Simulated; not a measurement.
Al2Pd: what symmetry allows forces and stress to be

```
Al Pd
1.0
     0.01900    3.08097    2.81551
     2.80931    0.02519    2.80931
     2.81551    3.08097    0.01900
Al Pd
2 1
Direct
  0.22763 0.18992 0.28384
  0.71616 0.81008 0.77237
  0.05621 0.00000 0.94379
```

These are results of DFT PBE, scalar-relativistic, plane waves, PAW, not measurements.

Cutoff 420 eV; k points 12×12×12 on the computed 3-atom cell (Γ-centred); Gaussian smearing, width 0.10 eV; no spin polarisation.

This distorted cell has space group C2, with 2 operations.

Q: Without a calculation: in which directions can each atom feel a force?

A: A force must be left unchanged by every operation that keeps its atom in place, so it lies in the space that those operations leave fixed. Atoms that the group maps onto each other feel forces of one size.
| atom | site symmetry | operations at the site | equivalent to atom | allowed force (Cartesian) |
| --- | --- | --- | --- | --- |
| Al1 | 1 | 1 | 1 | any direction |
| Al2 | 1 | 1 | 1 | any direction |
| Pd3 | 2 | 2 | 3 | along (0.71, 0.00, -0.71) |

That leaves 4 independent force components of 9, tied by 1 condition that the forces sum to zero, so 3 remain. A relaxation in this cell that keeps the symmetry moves the atoms in these directions alone.

Q: And the stress tensor?

A: It must be invariant under the point group, which leaves 4 independent components: xx = zz, yz = xy.

Q: Do the computed values obey this?

A: Yes. Forces (eV/Å):
```
Al1  0.197 -0.841  2.889
Al2 -2.889  0.841 -0.197
Pd3  2.691  0.000 -2.691
```

Stress (GPa, compression positive, xx yy zz yz xz xy): 22.48 18.92 22.48 8.02 -7.89 8.02. The program imposes the same operations on density, forces and stress, so this confirms the analysis and is no independent test of the calculation.

Timing: the PBE single point behind this (3 atoms in its input) took 25 s (wall time) on one thread (processor not recorded). Launch command: `dft run input.yaml --threads 1 --pin off --max-ram 1331MiB --backend cpu --events-out ev --progress --plain --runs-dir out`. The program was a development build.
